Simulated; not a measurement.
SnAu5: pressure against volume

A database entry relaxed whole under r2SCAN (R32):

```
Sn Au
1.0
     2.55745    1.47654    4.87467
    -2.55745    1.47654    4.87467
     0.00000   -2.95309    4.87467
Sn Au
1 5
Cartesian
  0.0000 0.0000 0.0000
  0.0000 0.0000 9.7958
  0.0000 0.0000 4.8282
  0.8411 -1.4568 7.3120
  0.8411 1.4568 7.3120
  -1.6821 0.0000 7.3120
```

The cell was scaled uniformly, its shape held, and the atoms relaxed at each volume with plane-wave PAW DFT (r2SCAN, 500 eV, 8×8×8 Γ-centred mesh, fermi-dirac occupations of width 0.100 eV; no spin, no spin-orbit coupling). One row is withheld.

```
volume (Å³/atom)  energy over the lowest (meV/atom)  pressure (GPa)
          17.303                               30.2            9.52
          17.671                               12.7            5.88
          18.039                                  ?               ?
          18.408                                0.0           -0.06
          18.776                                3.0           -2.47
          19.144                               11.1           -4.53
          19.512                               23.7           -6.33
```

Task: Fit the pressures of the other rows to the third-order Birch-Murnaghan form.

Result: With f = [(V₀/V)^(2/3) − 1]/2 and P = 3B₀f(1 + 2f)^(5/2)[1 + 3(B₀′ − 4)f/2], least squares gives V₀ = 18.40 Å³ an atom, B₀ = 129 GPa and B₀′ = 6.1; the rows miss the fit by less than 0.01 GPa. The slope of the energies differs from these pressures by less than 0.05 GPa.

Task: What does the withheld row hold?

Result: The fit gives 2.70 GPa at 18.039 Å³; the run gave 2.71 GPa and 2.9 meV an atom.

Caveats: the shape of the cell was held, so B₀ is an upper bound where the axes differ in stiffness; 0 K, fixed nuclei; the symmetry was kept, and this need not be the phase that is stable at 0 K; one mesh for all volumes; pressure is positive in compression.

Cost: 8 timed runs behind this (inputs of 6 atoms) took 81 s to 3.6 min of wall time each (median 2 min), on 2 threads of Intel Xeon Platinum 8488C (Sapphire Rapids). Launch command: `dft run input.yaml --threads 2 --pin off --max-ram 5632MiB --backend cpu --events-out ev --progress --plain --runs-dir out`. The hosts were shared, and the program was a development build.
